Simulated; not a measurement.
The calculation used DFT PBE, scalar-relativistic, plane waves, PAW. Settings: cutoff 420 eV, Γ-centred meshes no coarser than 0.19 Å⁻¹ for metals and 0.3 Å⁻¹ for insulators (2π included), Gaussian smearing.

Temperature and zero-point effects are left out. The comparison covers the computed candidates alone. The k mesh leaves about 4 meV/atom of noise in metals. No dispersion correction is applied, so the spacing between layers, chains or molecules is poorly fixed, and with it the volume and density (TiTe2 P-3m1). Spin–orbit coupling is left out. No run is spin-polarised.

5 distinct structures were compared, and only named types are asked about.

Problem. Which is lower for TiTe2, the CaCl2 or the cadmium iodide structure, and by how much?

Solution. The cadmium iodide structure, by 95 meV/atom. It takes 28.4 Å³/atom against 26.9.

Time and hardware: 8 of the runs behind this (PBE cell relaxation) needed 50 s to 8 min of wall time each (median 2.8 min), on one thread of various AMD EPYC, Arm Neoverse and Intel Xeon processors. Shared hosts; development build.
